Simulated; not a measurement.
The system is CrTe2.

```
Te Cr
1.0
     3.86326    0.00000    0.00000
    -1.93163    3.34568    0.00000
     0.00000    0.00000    6.19955
Te Cr
2 1
Cartesian
  1.9316 1.1152 4.6365
  0.0000 2.2305 1.5631
  0.0000 0.0000 3.0998
```

The cell is a database's computed one.

Base run:

| Quantity | Value |
| --- | --- |
| Program | unnamed code |
| Functional | PBEsol |
| Potentials or basis | built-in PAW |
| Cutoff | 420 eV (not typed: the program's choice for these potentials) |
| k mesh | 8 × 8 × 5 |
| Occupations | fermi-dirac, width 0.05 eV |
| Spin | collinear spin, ferromagnetic start |
| Starting moments | [0.0, 0.0, 3.0] μB |
| Hubbard terms | Cr d U = 8 eV |

Its results: band gap on the k mesh none (metal or under the smearing width); pressure 5.3 GPa; net moment 3.06 μB per cell; site moments Te -0.34; Cr +3.85 μB; largest force 0.950 eV/Å.

Task: The run is repeated on the same cell with these changes: hubbard terms from Cr d U = 8 eV to none; hubbard projectors from ortho-atomic (the default) to none. What comes out?

Result: Band gap on the k mesh none (metal or under the smearing width); pressure -3.8 GPa; net moment 2.52 μB per cell; site moments Te -0.14; Cr +2.73 μB; largest force 0.235 eV/Å.

Caveats: spin-orbit coupling is left out, which moves the levels of the heavy elements; this functional lacks dispersion, which binds the layers, so the pressure and a relaxed spacing across them are unreliable; a cell with one magnetic atom can't hold antiferromagnetic order, which such compounds often take; the PAW data sets come from PBE, with cores solved anew for the run's functional, which leaves a small shift of forces and pressure; the magnetic or orbital state may not be the lowest (some runs); the U is typed as a test and isn't derived for this compound (some runs).

Wall times with 3 atoms in the input: PBEsol+U band structure, 15 s; PBEsol band structure, 15 s. They ran on 2 threads of Arm Neoverse V2. Launch command: `dft run input.yaml --threads 2 --pin off --max-ram 5632MiB --backend cpu --events-out ev --progress --plain --runs-dir out`. Each time covers all that its run computed. The hosts were shared, and the program was a development build.
